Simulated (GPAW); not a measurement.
Runs of GPAW 26.7.0 on MgSe. The structure is cubic, space group Fm-3m (No. 225). Conventional cell: a = 5.451 Å, b = 5.451 Å, c = 5.451 Å, α = 90.00°, β = 90.00°, γ = 90.00°. Se (site symmetry m-3m) has 6 Mg at 2.73 Å as nearest neighbours. Mg (site symmetry m-3m) is surrounded by 6 Se at 2.73 Å. 

```csv
task,level,potentials or basis,cell,optimizer,fmax,max steps,convergence,gap on the mesh (eV),V0 of scaled cells (Å³/atom),B0 (GPa)
equation of state,PBEsol,"PAW data sets generated in the run's folder for this functional, pw",as given,-,-,-,-,-,20.25,65
equation of state,LDA,"the program's PAW data sets (release 1.2.1) made for this functional, pw",as given,-,-,-,-,-,19.61,(a)
single point,TB-mBJ,"GPAW PAW data sets for LDA (gpaw-data 1.2.1), pw",as given,-,-,-,-,(b),-,-
relaxation of cell and atoms,PBEsol+D3(BJ)+ATM,"PAW data sets generated in the run's folder for this functional, pw",relaxed,BFGS,0.02 eV/Å,60,density=1e-05 forces=0.0001,1.83,-,-
```

Alike in all rows: no spin polarisation; k mesh 8 × 8 × 8; cutoff (eV) 800; smearing fermi-dirac 0.05 eV.

Estimate the missing entries.

(a) 69; (b) 2.75.

Caveats: a model potential gives levels but no total energy (some runs); the PAW data sets were made with another functional, which shifts forces and pressure a little (some runs); the real-space grid changes only in steps as the cell moves (some runs).

A k mesh can miss the band edges, and the runs leave out spin-orbit coupling on Se.

Not every run made on this cell is shown here.

Run times: 4 timed runs behind this (inputs of 2 atoms) took 44 s to 2 min of wall time each, on one thread of various Arm Neoverse and Intel Xeon processors. Among them: TB-mBJ single point, 53 s; PBEsol equation of state, 66 s; LDA equation of state, 2 min. Each time covers all that its run computed. The hosts were shared with other jobs.
